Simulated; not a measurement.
The system is ZrO2.

```
CELL_PARAMETERS angstrom
6.63501 -1.99278 0.00000
6.63501 1.99278 0.00000
-2.07637 0.00000 6.74435
ATOMIC_POSITIONS crystal
Zr 0.89898 0.89898 0.78825
Zr 0.80723 0.80723 0.21205
Zr 0.19277 0.19277 0.78795
Zr 0.10102 0.10102 0.21175
O 0.94100 0.94100 0.12189
O 0.35592 0.35592 0.79075
O 0.87017 0.87017 0.49545
O 0.73976 0.73976 0.85403
O 0.26024 0.26024 0.14597
O 0.12983 0.12983 0.50455
O 0.64408 0.64408 0.20925
O 0.05900 0.05900 0.87811
```

The cell comes from a database or a generator and needn't be the stable form of this composition.

```yaml
Program: an electronic-structure code
Task: relaxation of cell and atoms
Functional: RPBE
Potentials_or_basis: built-in PAW
Cutoff: "420 eV (not typed: the program's choice for these potentials)"
k_mesh: 7 × 7 × 4
Occupations: fermi-dirac, width 0.05 eV
Spin: no spin polarisation
```

At the start: volume 14.86 Å³/atom.

Task: How do energy, volume and symmetry change on relaxing?

Result: It ends after 9 steps and the volume is 15.37 Å³/atom (+3.4 %); space group C2/m (No. 12, to 0.05 Å).

Step by step:
| step | energy change (eV) | largest force (eV/Å) | volume (Å³) |
| --- | --- | --- | --- |
| 1 | 0.0000 | 0.1442 | 178.35 |
| 2 | -0.0817 | 0.0855 | 185.43 |
| 3 | -0.0902 | 0.0500 | 184.26 |
| 4 | -0.0908 | 0.0319 | 184.09 |
| 5 | -0.0907 | 0.0245 | 184.19 |
| 6 | -0.0909 | 0.0044 | 184.19 |
| 7 | -0.1121 | 0.0040 | 184.19 |
| 8 | -0.1115 | 0.0028 | 184.43 |
| 9 | -0.1122 | 0.0028 | 184.43 |

Final structure:
```cif
data_structure
_symmetry_space_group_name_H-M 'P 1'
_symmetry_Int_Tables_number 1
_cell_length_a 6.9933
_cell_length_b 6.9933
_cell_length_c 7.1482
_cell_angle_alpha 106.370
_cell_angle_beta 106.370
_cell_angle_gamma 33.504
_cell_volume 184.43
loop_
_atom_site_label
_atom_site_type_symbol
_atom_site_fract_x
_atom_site_fract_y
_atom_site_fract_z
_atom_site_occupancy
Zr1 Zr 0.89900 0.89900 0.78787 1
Zr2 Zr 0.80784 0.80784 0.21490 1
Zr3 Zr 0.19216 0.19216 0.78510 1
Zr4 Zr 0.10100 0.10100 0.21213 1
O1 O 0.94149 0.94149 0.12357 1
O2 O 0.35606 0.35606 0.78905 1
O3 O 0.87031 0.87031 0.49606 1
O4 O 0.73870 0.73870 0.85046 1
O5 O 0.26130 0.26130 0.14954 1
O6 O 0.12969 0.12969 0.50394 1
O7 O 0.64394 0.64394 0.21095 1
O8 O 0.05851 0.05851 0.87643 1
```

Caveat: the plane-wave basis is chosen anew once the cell has moved, so the energies of steps on either side of that aren't comparable; the pressure holds a Pulay correction of +0.5 GPa for the finite cutoff; the PAW data sets come from PBE, with cores solved anew for the run's functional, which leaves a small shift of forces and pressure.

Cost: a run of the RPBE cell relaxation behind this (12 atoms in its input) took 1.8 min (wall time) on 4 threads of Arm Neoverse V2, with a peak memory of 0.85 GiB. Launch command: `dft run input.yaml --threads 4 --pin off --max-ram 11264MiB --backend cpu --events-out ev --progress --plain --runs-dir out`. The host was shared with other jobs. The program was a development build.
